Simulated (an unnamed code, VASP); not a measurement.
## Cr: VASP beside the unnamed code

```
CELL_PARAMETERS angstrom
-1.38487 1.38487 1.38487
1.38487 -1.38487 1.38487
1.38487 1.38487 -1.38487
ATOMIC_POSITIONS crystal
Cr 0.00000 0.00000 0.00000
```

Alike in both runs: task single point; functional LDA; k mesh 22 × 22 × 22; occupations gaussian, width 0.05 eV; no spin polarisation.

|  | VASP | unnamed code |
| --- | --- | --- |
| version | VASP 6.6.1 | unnamed code |
| potentials or method | VASP PAW LDA potentials, release 64 (Cr_pv) | scalar-relativistic, plane waves, PAW |
| plane-wave cutoff (eV) | 520 | 420 |
| valence electrons in the cell | 12 | 14 |

|  | VASP | unnamed code | unnamed code less VASP |
| --- | --- | --- | --- |
| gap on the k mesh at the Fermi level (eV) | none | none | - |
| pressure (GPa) | 6.5 | 6.4 | -0.16 |

A gap of «none» marks a metal or a gap that the smearing closes. The two sets of potentials don't hold the same shells in valence.

Caveats: the run has no spin polarisation. Spin polarisation is off, so any magnetic state and its effect on volume and gap are missing.

Cost of the runs:

|  | VASP | unnamed code |
| --- | --- | --- |
| wall time | not given | 2.1 s |
| run on | 1 core | 1 thread |
| processor | AMD EPYC 7R43 (Zen 3) | Arm Neoverse V2 |
| launch command | `mpirun -np 1 vasp_std > vasp.out` | `dft run input.yaml --threads 1 --pin off --max-ram 2560MiB --backend cpu --events-out ev --progress --plain --runs-dir out` |

Each time is that of a single run on a shared host, so it is rough. A time includes anything else that the run computed. The unnamed code was a development build. These times show the scale of the cost.
